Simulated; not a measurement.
## Zr₂AlN: a bulk modulus from differences

It was relaxed at this level from a Materials Project cell.

Computed with an electronic-structure code, DFT PBE, scalar-relativistic, plane waves, PAW. Plane waves to 420 eV, a 12×12×4 mesh through Γ for the 8-atom cell and 0.10 eV Gaussian smearing; no spin polarisation.

```cif
data_structure
_symmetry_space_group_name_H-M 'P 1'
_symmetry_Int_Tables_number 1
_cell_length_a 3.2519
_cell_length_b 3.2519
_cell_length_c 14.4212
_cell_angle_alpha 90.000
_cell_angle_beta 90.000
_cell_angle_gamma 120.000
_cell_volume 132.07
loop_
_atom_site_label
_atom_site_type_symbol
_atom_site_fract_x
_atom_site_fract_y
_atom_site_fract_z
_atom_site_occupancy
Zr1 Zr 0.66667 0.33333 0.58839 1
Zr2 Zr 0.33333 0.66667 0.08839 1
Zr3 Zr 0.33333 0.66667 0.41161 1
Zr4 Zr 0.66667 0.33333 0.91161 1
Al1 Al 0.66667 0.33333 0.25000 1
Al2 Al 0.33333 0.66667 0.75000 1
N1 N 0.00000 0.00000 0.50000 1
N2 N 0.00000 0.00000 0.00000 1
```

The cell was set to several volumes, with shape and atoms relaxed at each where symmetry leaves them free. Pressure is positive in compression, and energies count from the lowest row. No row has a gap on its mesh.

| row | V (Å³/atom) | P (GPa) | ΔE (meV/atom) |
| --- | --- | --- | --- |
| 1 | 14.528 | 23.71 | 131.3 |
| 2 | 15.023 | ? | ? |
| 3 | 15.518 | 10.00 | 29.3 |
| 4 | 16.013 | 4.60 | 7.0 |
| 5 | 16.509 | -0.01 | 0.0 |
| 6 | 17.004 | -3.94 | 6.2 |
| 7 | 17.499 | -7.29 | 23.7 |
| 8 | 18.159 | -10.98 | 61.7 |

**Question.** Find B = −V·ΔP/ΔV from rows 4 and 6 and from rows 1 and 3, and from the two its slope B′ and its value B0 at zero pressure.

**Answer.** Rows 4 and 6 give −(16.013 + 17.004)/2 × (-3.94 − (4.60))/(17.004 − 16.013) = 142.3 GPa at a mean pressure of 0.33 GPa. Rows 1 and 3 give −(14.528 + 15.518)/2 × (10.00 − (23.71))/(15.518 − 14.528) = 208.0 GPa at a mean pressure of 16.86 GPa. So B′ = (208.0 − 142.3)/(16.86 − (0.33)) = 3.97 and B0 = 142.3 − 3.97 × (0.33) = 141.0 GPa. A third-order Birch–Murnaghan fit to all the energies gives B0 = 141.6 GPa and B′ = 4.2.

**Question.** Estimate the pressure and energy of row 2.

**Answer.** From row 5, V0 = 16.509 × (1 + (-0.01)/141.0) = 16.508 Å³/atom. Murnaghan's form P = (B0/B′)·[(V0/V)^B′ − 1] gives (141.0/3.97) × [(16.508/15.023)^3.97 − 1] = 16.12 GPa; the computed pressure is 16.33 GPa, so the estimate is off by -0.21 GPa. The work of compression from row 3, with the mean of the two pressures, gives ΔE = 29.3 + (16.12 + 10.00)/2 × (15.518 − 15.023)/160.2 × 1000 = 69.7 meV/atom (1 eV/Å³ = 160.2 GPa); the computed value is 69.7 meV/atom.

All volumes keep the k mesh of the relaxed cell. Symmetry constrained the relaxation, so the result can be a saddle point.

Wall times with 8 atoms in the input, where recorded: PBE fixed-volume relaxation (7 runs), 25 to 32 s each; PBE cell relaxation, 41 s. They ran on one thread of AMD EPYC 9R45 (Zen 5). Launch command: `dft run input.yaml --threads 1 --pin off --max-ram 2560MiB --backend cpu --events-out ev --progress --plain --runs-dir out`. Each time covers all that its run computed. The hosts were shared, and the program was a development build.
